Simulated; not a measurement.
EuN:

```
Eu N
1.0
     0.00000    2.50700    2.50700
     2.50700    0.00000    2.50700
     2.50700    2.50700    0.00000
Eu N
1 1
Direct
  0.00000 0.00000 0.00000
  0.50000 0.50000 0.50000
```

Program: an electronic-structure code. Alike in all runs: potentials or basis built-in PAW; cell as given; smearing fermi-dirac 0.05 eV. Hardware: 2 threads of Arm Neoverse V2, on a shared host.

Task: Order these runs on this cell by their wall time, lowest first.
A. task band structure; level r2SCAN; spin non-collinear, ferromagnetic start, SOC; k mesh 9 × 9 × 9; cutoff (eV) 500; points for each segment of the path 14
B. task single point; level PBE; spin collinear, ferromagnetic start; fixed moment (μB) 1.8; k mesh 8 × 8 × 8; cutoff (eV) 420
C. task band structure; level r2SCAN; spin collinear, ferromagnetic start; k mesh 9 × 9 × 9; cutoff (eV) 500; points for each segment of the path 14

Result: B (2 s), C (29 s), A (110 s).

Caveats: a cell with one magnetic atom can't hold antiferromagnetic order, which such compounds often take; the magnetic or orbital state may not be the lowest (some runs); the total moment is fixed, so each spin has its own Fermi level (some runs).
